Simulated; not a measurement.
input.yaml

```yaml
crystal:
  lattice:
    - [3.3362365198, 0.0, 0.0]
    - [-1.6681182599, 2.8892655792, 0.0]
    - [0.0, 0.0, 10.9380609373]
  atoms:
    - { symbol: In, position: [0.0, 0.0, 0.9983060645] }
    - { symbol: Ga, position: [0.6666666667, 0.3333333333, 0.2591845623] }
    - { symbol: Ga, position: [0.6666666667, 0.3333333333, 0.7380415977] }
    - { symbol: Ga, position: [0.0, 0.0, 0.4984914264] }
    - { symbol: "N", position: [0.6666666667, 0.3333333333, 0.0795792191] }
    - { symbol: "N", position: [0.6666666667, 0.3333333333, 0.5560907956] }
    - { symbol: "N", position: [0.0, 0.0, 0.3166178558] }
    - { symbol: "N", position: [0.0, 0.0, 0.7954894786] }
basis:
  ecutwfc: 420
kpoints:
  mp_grid: { grid: [12, 12, 4] }
hamiltonian:
  xc: pbe
scf:
  occupations: { method: gaussian, width: 0.02 }
output:
  forces: true
  stress: true
  eigenvalues: true
relax:
  adjacent_minimum: "off"
  f_tol: 0.01
  max_steps: 30
  cell: { stress_tol: 0.1, fix: [volume] }
```

Run as
```bash
dft run input.yaml --threads 2 --pin off --max-ram 5120MiB --backend cpu --events-out ev --progress --plain --runs-dir out
```

The calculation used DFT PBE, scalar-relativistic, plane waves, PAW.

Abridged output (final results; tables in files aren't shown):

```
SCF 3 converged in 6 iterations: F = -18484.874508 eV  dr2 = 7.45e-11
SCF converged after 6 iterations
Free energy (F): -18484.874508 eV
Harris-Foulkes:  -18484.874508 eV  (|F-HF|=4.84e-10)
Internal energy: -18484.874508 eV  (E = F + TS)
E sigma→0 (E₀):  -18484.874508 eV
Fermi energy:    9.280147 eV
--- Per-component energies (eV) ---
  E_band       = -73.725976
  E_kinetic    = 1105.428199
  E_local      = -7413.909879  (includes V_loc(G=0)·N_el)
  E_nonlocal   = 1837.843875
  E_hartree    = 3305.248516
  E_xc         = -657.151084
  E_vxc        = -572.173163  (∫ρ·V_xc dr)
  E_paw        = -10647.012889  (= ΣΔE_a)
  E_vpaw       = -1641.411781  (= ΣTr[D̂ρ^β])
  E_aug_tail   = -0.000049  (compensation charges beyond the density's cutoff)
  E_ewald      = -6015.321197
  E_smearing   =  0.000000  (= −TS)
--- Forces (eV/Å), atoms counted from 1 ---
  atom   1  In     0.00000000     0.00000000    -0.00764763
  atom   2  Ga     0.00000000     0.00000000     0.00243209
  atom   3  Ga     0.00000000     0.00000000    -0.00234962
  atom   4  Ga     0.00000000     0.00000000    -0.00570844
  atom   5  N      0.00000000     0.00000000    -0.00010796
  atom   6  N      0.00000000     0.00000000     0.00532664
  atom   7  N      0.00000000     0.00000000     0.00857315
  atom   8  N      0.00000000     0.00000000    -0.00051659
--- Stress (GPa, compression-positive) ---
       -4.224108       0.000000       0.000000
        0.000000      -4.224108       0.000000
        0.000000       0.000000      -4.310470
  P = ⅓ Tr σ = -4.2529 GPa (-42.529 kbar)
--- Band table (eV; the first three rows and the last of 69) ---
  k-point 0: bands = ["-6.3653", "-6.0505", "-5.9650", "-5.8610", "-4.7913", "-4.7913", "-4.7211", "-4.7211", "-4.7005", "-4.6194", "-4.6194", "-4.5968", "-4.5968", "-4.5040", "-4.5040", "-4.4701", "-4.4701", "-4.3705", "-4.3705", "-4.2495", "-4.1321", "-4.0305", "-4.0305", "-2.9575", "2.3946", "4.9670", "5.2015", "7.7314", "7.7314", "8.1445", "8.1445", "8.4079", "8.4079", "8.6705", "9.0381", "9.0381", "9.5216", "11.9077", "12.1240", "12.3294", "15.6693", "17.0607", "17.3994", "17.8509"]
  k-point 1: bands = ["-6.3483", "-6.0799", "-5.9600", "-5.8577", "-4.7914", "-4.7914", "-4.7211", "-4.7211", "-4.6831", "-4.6197", "-4.6197", "-4.5963", "-4.5963", "-4.5037", "-4.5037", "-4.4707", "-4.4707", "-4.4431", "-4.3703", "-4.3703", "-4.0305", "-4.0305", "-3.8407", "-3.0904", "2.6262", "4.1007", "6.1060", "7.7465", "7.7465", "8.0576", "8.0920", "8.0920", "8.4547", "8.4547", "9.0285", "9.0285", "10.0732", "11.5924", "12.0998", "12.4501", "15.7371", "17.2176", "17.4084", "17.8464"]
  k-point 2: bands = ["-6.3277", "-6.1107", "-5.9568", "-5.8547", "-4.7914", "-4.7914", "-4.7211", "-4.7211", "-4.6481", "-4.6199", "-4.6199", "-4.5959", "-4.5959", "-4.5530", "-4.5035", "-4.5035", "-4.4713", "-4.4713", "-4.3702", "-4.3702", "-4.0305", "-4.0305", "-3.5291", "-3.3442", "3.2069", "3.2830", "7.0265", "7.1936", "7.7648", "7.7648", "8.0456", "8.0456", "8.4932", "8.4932", "9.0181", "9.0181", "10.6494", "11.1299", "12.0962", "12.5103", "15.8055", "17.2802", "17.7138", "17.8420"]
  k-point 68: bands = ["-6.0512", "-5.8547", "-5.8111", "-5.7522", "-4.7432", "-4.6716", "-4.6649", "-4.6455", "-4.6158", "-4.5697", "-4.5676", "-4.5516", "-4.4964", "-4.4822", "-4.4593", "-4.4351", "-4.2621", "-4.2017", "-4.1326", "-4.0951", "-2.8636", "-2.7589", "-2.6956", "-1.8392", "3.1667", "3.2463", "3.3766", "4.1389", "4.2699", "4.6190", "5.9397", "6.2587", "6.6091", "6.8840", "6.8957", "6.9917", "13.9591", "14.4862", "14.7379", "14.7696", "15.2310", "15.3697", "16.2370", "16.4124"]
--- Relaxed structure (2 steps of the walk, 2 accepted, 1 SCFs on fresh bases) ---
  F+E_penalty+E_count = -18484.87450779 eV   max|allowed force component| = 8.573e-3 eV/Å   (the final SCF, on the basis selected at the relaxed cell)
  cell:  # Å, volume = 105.4350 Å³
    - [3.33735584, 0.0, 0.0]
    - [-1.66867792, 2.89023494, 0.0]
    - [0.0, 0.0, 10.93072505]
  atoms:
    - { symbol: In, position: [0.0, 0.0, 0.99897381] }
    - { symbol: Ga, position: [0.66666666, 0.33333333, 0.25889039] }
    - { symbol: Ga, position: [0.66666666, 0.33333333, 0.73809123] }
    - { symbol: Ga, position: [0.0, 0.0, 0.49838340] }
    - { symbol: N, position: [0.66666666, 0.33333333, 0.07924873] }
    - { symbol: N, position: [0.66666666, 0.33333333, 0.55607374] }
    - { symbol: N, position: [0.0, 0.0, 0.31644602] }
    - { symbol: N, position: [0.0, 0.0, 0.79569364] }
```

The relaxation met its thresholds.

Time: 51 s on 2 threads of Arm Neoverse V1 (shared host), peak memory 0.54 GiB.